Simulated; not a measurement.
Space group Pm-3m (No. 221). a = 4.252 Å, b = 4.252 Å, c = 4.252 Å, α = 90.00°, β = 90.00°, γ = 90.00°
```
atom site symmetry x y z
   K    1b m-3m  0.5000  0.5000  0.5000
  Mn    1a m-3m  0.0000  0.0000  0.0000
   F    3d    4/mm.m  0.5000  0.0000  0.0000
```

Equation of state of this KMnF3 structure (not necessarily the ground state), with shape and atoms relaxed at each volume where symmetry leaves them free. These are results of DFT PBE, scalar-relativistic, plane waves, PAW, not measurements.

Plane waves to 420 eV, a k mesh through Γ of 6×6×6 on the computed 5-atom cell and Gaussian smearing (0.02 eV); collinear spin.

```
V (Å³/atom) E − E(largest V) (meV/atom) P (GPa) gap on mesh (eV)
     13.531                        29.45    10.64              1.09
     13.992                         3.81     7.26              1.15
     14.454                       -12.82     4.42              1.21
     14.915                       -22.10     2.03              1.27
     15.376                       -24.93     0.01              1.33
     15.838                       -22.35    -1.71              1.39
     16.299                       -15.37    -3.15              1.44
     16.914                         0.00    -4.74              1.51
```

Q: Fit a third-order Birch–Murnaghan equation to E(V).

A: V0 = 15.38 Å³/atom, B0 = 62 GPa, B0' = 4.5.

The cell holds one magnetic atom, so it can only be ferromagnetic; an antiferromagnetic order may lie lower.

Symmetry holds off the tilts and polar distortions that many cubic perovskites undergo.

Wall-clock times with 5 atoms in the input, where recorded: PBE single point (7 runs), 4.7 to 8 s each; PBE cell relaxation, 35 s. They ran on one thread of Intel Xeon 6975P-C (Granite Rapids). Launch command: `dft run input.yaml --threads 1 --pin off --max-ram 2560MiB --backend cpu --events-out ev --progress --plain --runs-dir out`. The times give a sense of scale, and aren't a controlled comparison. The hosts were shared, and the program was a development build.
